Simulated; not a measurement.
# InGa₃N₄: how the free axis answers a strain

InGa₃N₄, P3m1, a = 3.267 Å, c = 10.719 Å. The structure is a Materials Project entry; whether it is the stable form wasn't checked. The program: r2SCAN, PAW, 500 eV, Γ-centred 12×12×4 mesh on 8 atoms, Gaussian smearing 0.02 eV; no spin polarisation. Series: biaxial strain in the a-b plane, c and atoms relaxed; x is the strain in per cent. y is the change of c in per cent of 10.719 Å.

```tsv
x (%)	y (%)
-2.0	?
-1.0	0.52
0.0	0.00
1.0	-0.53
2.0	-1.06
```

Task: Fit y = c1 x + c2 x² to the other rows, say what c1 measures, and predict the missing y.

Result: Least squares on the rows shown. y = −0.5241 x − 0.003182 x². With no stress along c, c1 = −2C13/C33 = -0.524. At x = -2.0 the fit asked for gives 1.04 %. The run gave 1.05 %, so the fit is 0.01 % too low, a small miss on the scale of the series. The form still works here, 33 % of the fitted range beyond its end.

Cost: 5 runs of about 14 core-minutes in all, on Oxide Virtual Turin-like Processor (Zen 5) (shared hosts).